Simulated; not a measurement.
Crystal: LuSb.

```
CELL_PARAMETERS angstrom
0.00000 3.03933 3.03933
3.03933 0.00000 3.03933
3.03933 3.03933 0.00000
ATOMIC_POSITIONS crystal
Lu 0.00000 0.00000 0.00000
Sb 0.50000 0.50000 0.50000
```

The cell is a database's computed one.

Base run:

| Property | Result |
| --- | --- |
| Program | unnamed code |
| Functional | r2SCAN |
| Potentials or basis | built-in PAW |
| Cutoff | 500 eV (not typed: the program's choice for these potentials) |
| k mesh | 8 × 8 × 8 |
| Occupations | fermi-dirac, width 0.05 eV |
| Spin | no spin polarisation |

Its results: band gap on the k mesh none (metal or under the smearing width); pressure -0.1 GPa.

Problem. After a change of settings the same cell gave: band gap on the k mesh none (metal or under the smearing width); pressure -2.5 GPa. Which change was it?
A. functional from r2SCAN to PBE; cutoff from 500 eV (not typed: the program's choice for these potentials) to 420 eV (not typed: the program's choice for these potentials); occupations from fermi-dirac, width 0.05 eV to gaussian, width 0.012 eV
B. functional from r2SCAN to PBEsol; cutoff from 500 eV (not typed: the program's choice for these potentials) to 420 eV (not typed: the program's choice for these potentials)
C. functional from r2SCAN to RPBE; cutoff from 500 eV (not typed: the program's choice for these potentials) to 420 eV (not typed: the program's choice for these potentials)
D. functional from r2SCAN to revPBE; cutoff from 500 eV (not typed: the program's choice for these potentials) to 420 eV (not typed: the program's choice for these potentials)

Solution. B.

Caveats: spin-orbit coupling is left out, which moves the levels of the heavy elements; the PAW data sets come from PBE, with cores solved anew for the run's functional, which leaves a small shift of forces and pressure.

Time and hardware: 6 timed runs behind this (inputs of 2 atoms) took 1.1 to 6.2 s of wall time each (median 2.4 s), on 2 threads of Intel Xeon Platinum 8488C (Sapphire Rapids). Of these: PBE single point, 1.1 s; RPBE band structure, 2.2 s; revPBE band structure, 2.3 s; PBEsol band structure, 2.4 s; r2SCAN band structure, 6.2 s. Launch command: `dft run input.yaml --threads 2 --pin off --max-ram 5632MiB --backend cpu --events-out ev --progress --plain --runs-dir out`. Each time covers all that its run computed. The hosts were shared, and the program was a development build.
